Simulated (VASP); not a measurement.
Input of a VASP 6.6.1 run:

The input INCAR:

```
PREC = Accurate
ENCUT = 520
EDIFF = 1E-6
ISMEAR = 0
SIGMA = 0.15
LREAL = F
LASPH = T
NELM = 60
ALGO = Fast
ISIF = 2
LWAVE = F
LCHARG = F
GGA = PS
NBANDS = 16
```

The input KPOINTS:

```
Automatic mesh
0
Gamma
  15 15 12
```

Contents of POSCAR:

```
ZrB2
1.0
    3.0602000000      0.0000000000      0.0000000000
   -1.5301000000      2.6502109406      0.0000000000
    0.0000000000      0.0000000000      3.3314000000
Zr B
1 2
Direct
    0.0000000000      0.0000000000      0.0000000000
    0.3333333333      0.6666666667      0.5000000000
    0.6666666667      0.3333333333      0.5000000000
```

Potentials or basis: VASP PAW PBE potentials, release 64 (Zr_sv, B).

Run with:

```sh
$ cat potpaw_PBE.64/Zr_sv/POTCAR potpaw_PBE.64/B/POTCAR > POTCAR
$ mpirun -np 1 vasp_std > vasp.out
```

(1) What does it give for the pressure?

(2) Estimate the band gap on the k mesh.

Answers

(1) 35.3 GPa.

(2) none (metal or under the smearing width).

Caveat: the pressure on the cell as given is tens of GPa; the PAW data sets were made with another functional, which shifts forces and pressure a little.

The PBEsol single point behind this (3 atoms in its input) took 64 s of wall time on one MPI rank of Intel Xeon Platinum 8488C (Sapphire Rapids). The host was shared with other jobs, which can slow a run.
